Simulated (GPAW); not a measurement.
The system is InAs.

```
CELL_PARAMETERS angstrom
4.31140 0.00000 0.00000
-2.15570 3.73378 0.00000
0.00000 0.00000 7.08879
ATOMIC_POSITIONS crystal
In 0.33333 0.66667 0.00059
In 0.66667 0.33333 0.50059
As 0.33333 0.66667 0.37491
As 0.66667 0.33333 0.87491
```

Measurements of this composition are mostly on another form, of space group No. 216.

| Property | Result |
| --- | --- |
| Program | GPAW 26.7.0 |
| Task | relaxation of cell and atoms |
| Functional | RPBE |
| Potentials or basis | the program's PAW data sets (release 1.2.1) made for this functional |
| Cutoff | 600 eV |
| Basis | pw |
| k mesh | 7 × 7 × 4 |
| Occupations | fermi-dirac, width 0.05 eV |
| Spin | no spin polarisation |

At the start: pressure 3.4 GPa; volume 28.53 Å³/atom.

Q: How do energy, volume and symmetry change on relaxing?

A: Over 4 steps the energy falls by 19.6 meV/atom and the volume is 30.45 Å³/atom (+6.7 %); space group P6_3mc (No. 186, to 0.05 Å).

The path:
| step | energy change (eV) | largest force (eV/Å) | pressure (GPa) | volume (Å³) |
| --- | --- | --- | --- | --- |
| 1 | 0.0000 | 0.0099 | 3.39 | 114.11 |
| 2 | -0.0150 | 0.0059 | 3.01 | 114.86 |
| 3 | -0.0778 | 0.0187 | 0.22 | 121.23 |
| 4 | -0.0783 | 0.0166 | 0.02 | 121.78 |

Final structure:
```
In As
1.0
     4.40664    0.00000    0.00000
    -2.20332    3.81626    0.00000
     0.00000    0.00000    7.24174
In As
2 2
Direct
  0.33333 0.66667 0.00069
  0.66667 0.33333 0.50069
  0.33333 0.66667 0.37481
  0.66667 0.33333 0.87481
```

Caveat: the real-space grid changes only in steps as the cell moves.

Run time: the RPBE cell relaxation behind this (4 atoms in its input) took 3.5 min on one thread of Arm Neoverse V1. The host was shared, so the time is rough.
